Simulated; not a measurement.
**InP (P6_3mc), a sublattice moved along a line**

Theory: DFT PBE, scalar-relativistic, plane waves, PAW. The runs took a 420 eV cutoff, a Γ-centred 9×9×6 mesh and Gaussian smearing (0.05 eV). No spin polarisation. Energies are free energies at this smearing, counted from the undisturbed cell; pressure is positive in compression.

Reference structure (relaxed at this level; this wurtzite form isn't the usual structure):

```yaml
crystal:
  lattice:
    - [4.20747, 0.00000, 0.00000]
    - [-2.10374, 3.64378, 0.00000]
    - [0.00000, 0.00000, 6.90212]
  atoms:
    - { symbol: In, position: [0.66667, 0.33333, 0.50010] }
    - { symbol: In, position: [0.33333, 0.66667, 0.00010] }
    - { symbol: P, position: [0.66667, 0.33333, 0.87490] }
    - { symbol: P, position: [0.33333, 0.66667, 0.37490] }
```

Every P atom is moved by x along the Cartesian unit vector (0.000, -0.942, 0.335); the cell and all other atoms stay fixed.

```tsv
x (Å)	ΔE (meV/cell)	force along x on the moved atoms (eV/Å)	pressure (GPa)	gap on the mesh (eV)
-0.3000	578.8	3.60	1.6	0.21
-0.2250	336.5	2.84	0.9	0.27
-0.1500	154.6	1.99	0.4	0.35
0.0000	0.0	0.00	0.0	0.50
0.0750	42.8	-1.16	0.1	0.47
0.2250	?	?	1.3	0.34
0.3000	766.0	?	2.4	?
```

(1) Give the withheld values.

Results:

(1) ΔE (meV/cell) at x (Å) = 0.2250: 414.1; force along x on the moved atoms (eV/Å) at x (Å) = 0.2250: -3.89; force along x on the moved atoms (eV/Å) at x (Å) = 0.3000: -5.53; gap on the mesh (eV) at x (Å) = 0.3000: 0.30.

Cost: 7 runs of about 3.1 core-minutes in all, on Arm Neoverse V2 (shared hosts).